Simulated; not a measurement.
# MnIr: do energies and stresses tell the same story?

Level of theory: DFT r2SCAN, scalar-relativistic, plane waves, PAW.

Plane waves to 500 eV, a k mesh through Γ of 16×16×12 on the computed 2-atom cell and Gaussian smearing (0.10 eV); collinear spin from starting moments 3.98 0.42 μB.

Relaxed cell: Pm-3m, a = 3.029 Å, b = 3.029 Å, c = 3.029 Å, α = 90.00°, β = 90.00°, γ = 90.00°, 2 atoms in the primitive cell. Whether it is the stable form of this composition wasn't checked.

Energies at zero smearing and pressures from the stress tensor, at volumes with shape and atoms relaxed:
```tsv
V (Å³/atom)	E − E(first) (meV/atom)	P (GPa)
13.063	0.00	17.12
13.480	-31.90	7.78
13.897	-41.57	-0.01
14.314	-32.74	-6.49
14.731	-8.56	-11.85
```

Check P = −dE/dV between neighbouring volumes, and get the bulk modulus from the pressures alone.

With 1 eV/Å³ = 160.2 GPa:
```
middle V (Å³/atom)  −ΔE/ΔV (GPa) mean P (GPa)
            13.272        12.261        12.450
            13.689         3.716         3.885
            14.106        -3.395        -3.249
            14.523        -9.292        -9.167
```

The two differ by 0.19 GPa at most. The mean of two end pressures misses the average over a step by about ΔV² P″/12, up to 0.14 GPa here; with that taken off 0.05 GPa remains. The stress is the derivative of the free energy, not of the energy at zero smearing, and with free energies 0.00 GPa remains. The largest site moment goes from 3.51 to 3.73 μB along the series, which bends P(V). Around V = 13.897 Å³/atom, the two neighbours give B = −V ΔP/ΔV = 13.897 × 14.27 / 0.834 = 237.8 GPa, against B0 = 236.4 GPa from the Birch–Murnaghan fit of the energies.

The state reached may not be the lowest one. Spin-orbit coupling is left out, which matters for the bands of heavy elements. Only parallel moments were tried here.

Only this magnetic start was tried.

Time and hardware: 5 of the runs behind this (inputs of 2 atoms) took 2.7 to 3.8 min of wall time each (median 3.6 min), on one thread of AMD EPYC (Zen 3). Launch command: `dft run input.yaml --threads 1 --pin off --max-ram 2560MiB --backend cpu --events-out ev --progress --plain --runs-dir out`. The hosts were shared, and the program was a development build.
